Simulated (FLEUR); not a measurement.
**HgF under changes of volume**

One of the cells (18.252 Å³/atom); the others are scaled copies at fixed shape and fractional positions:

```
Hg F
1.0
    -1.83000    1.83000    5.45000
     1.83000   -1.83000    5.45000
     1.83000    1.83000   -5.45000
Hg F
2 2
Direct
  0.88900 0.88900 0.00000
  0.11100 0.11100 0.00000
  0.67700 0.67700 0.00000
  0.32300 0.32300 0.00000
```

| Property | Result |
| --- | --- |
| Program | FLEUR MaX-R8.1 (patched build s14) |
| Functional | PBE |
| Potentials or basis | all-electron |
| Basis | FLAPW |
| Kmax | 4 1/bohr |
| k mesh | 10 × 10 × 10 |
| Occupations | fermi-dirac, width 0.05 eV |
| Spin | no spin polarisation |

| volume (Å³/atom) | energy over the lowest point (meV/atom) | gap on the mesh (eV) |
| --- | --- | --- |
| 17.156 | 53.26 | 1.48 |
| 17.521 | 33.85 | 1.44 |
| 17.886 | 20.89 | 1.40 |
| 18.252 | 10.85 | 1.36 |
| 18.617 | 4.10 | 1.32 |
| 18.982 | ? | ? |
| 19.347 | 0.00 | 1.24 |

Q: What does the run at 18.982 Å³/atom give?

A: Energy over the lowest point 0.48 meV/atom; gap on the mesh 1.28 eV.

Worked out: A Birch-Murnaghan fit of order 3 (a polynomial in V^(-2/3)) to the other rows has its minimum at 19.34 Å³/atom with B0 = V·E''(V) = 46 GPa (rough, since the energies scatter) at fixed shape and positions, which overstates the stiffness. It gives 0.96 meV/atom at 18.982 Å³/atom, against the run's 0.48. A straight line through the other rows of the gap, of slope -2 eV per unit of ln V, gives 1.28 eV, against the run's 1.28.

Energies are extrapolated to zero smearing.

Caveats: the plane-wave cutoff is short for the semicore states, which can make moduli rough; spin-orbit coupling is left out, which moves the levels of the heavy elements.

A mesh can miss the band edges.

Cost: 7 timed runs behind this (PBE equation of state; inputs of 4 atoms) took 2 to 2.7 min of wall time each (median 2.3 min), on one thread of Intel Xeon 6975P-C (Granite Rapids). Launch command: `inpgen -f crystal.txt -profile fastHighL; fleur`. The hosts were shared, so the times are rough.
